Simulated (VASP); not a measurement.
Write the native input for VASP 6.6.1 that does the following.

- Task: single point
- Functional: PBE0(alpha)
- Potentials or basis: VASP PAW PBE potentials, release 64 (Mn_pv, N)
- Cutoff: 520 eV
- k mesh: 6 × 6 × 6
- Occupations: fermi-dirac, width 0.05 eV
- Spin: collinear spin, ferromagnetic start
- Starting moments: [4.0, 0.0] μB
- Share of exact exchange: 0.05
- Grid for exact exchange (PRECFOCK): Fast
- Exchange at q = 0: truncated
- Further INCAR settings: ALGO = Normal; EDIFF = 1e-07; NBANDS = 20

Crystal: MnN.

```
CELL_PARAMETERS angstrom
0.00000 2.11547 2.11547
2.11547 0.00000 2.11547
2.11547 2.11547 0.00000
ATOMIC_POSITIONS crystal
Mn 0.00000 0.00000 0.00000
N 0.75000 0.75000 0.75000
```

Measurements of this composition are mostly on another form, of space group No. 139.

The input as run:

POSCAR

```
MnN
1.0
    0.0000000000      2.1154690100      2.1154690100
    2.1154690100      0.0000000000      2.1154690100
    2.1154690100      2.1154690100      0.0000000000
Mn N
1 1
Direct
    0.0000000000      0.0000000000      0.0000000000
    0.7500000000      0.7500000000      0.7500000000
```

INCAR.step1

```
PREC = Accurate ; ENCUT = 520
EDIFF = 1E-5 ; ISMEAR = -1
SIGMA = 0.05 ; LREAL = False
LASPH = True ; NELM = 120
ALGO = Normal ; ISIF = 2
LWAVE = True ; LCHARG = False
ISPIN = 2 ; MAGMOM = 4 0
LORBIT = 11 ; LMAXMIX = 4
NBANDS = 20 ; GGA = PE
```

INCAR.step2

```
PREC = Accurate ; ENCUT = 520
EDIFF = 1E-7 ; ISMEAR = -1
SIGMA = 0.05 ; LREAL = False
LASPH = True ; NELM = 120
ALGO = Normal ; ISIF = 2
LWAVE = False ; LCHARG = False
ISPIN = 2 ; MAGMOM = 4 0
LORBIT = 11 ; LMAXMIX = 4
GGA = PE ; LHFCALC = True
AEXX = 0.05 ; PRECFOCK = Fast
HFRCUT = -1 ; NBANDS = 20
ISTART = 1
```

KPOINTS

```
regular mesh
0
Gamma
  6 6 6
```

Potentials or basis: VASP PAW PBE potentials, release 64 (Mn_pv, N).

Run with:

```bash
$ cat potpaw_PBE.64/Mn_pv/POTCAR potpaw_PBE.64/N/POTCAR > POTCAR
$ cp INCAR.step1 INCAR
$ mpirun -np 1 vasp_std > vasp.out
$ cp INCAR.step2 INCAR
$ mpirun -np 1 vasp_std > vasp.out
```

Results of the run:

| Quantity | Value |
| --- | --- |
| Pressure | 9.9 GPa |
| Band gap on the k mesh | none (metal or under the smearing width) |
| Net moment | 1.39 μB per cell |
| Site moments | Mn +1.40; N -0.03 μB |
| Valence electrons inside the program's atomic spheres | Mn 12.13; N 3.78 |

Caveat: the k mesh is coarse (spacing up to 0.43 Å⁻¹), so the values aren't converged, least of all with exact exchange; the PAW data sets were made with another functional, which shifts forces and pressure a little; a cell with one magnetic atom can't hold antiferromagnetic order, which such compounds often take.

Wall time 57 min on 1 thread of Intel(R) Xeon(R) Platinum 8375C CPU @ 2.90GHz (Ice Lake), on a shared host, peak memory 0.16 GiB.
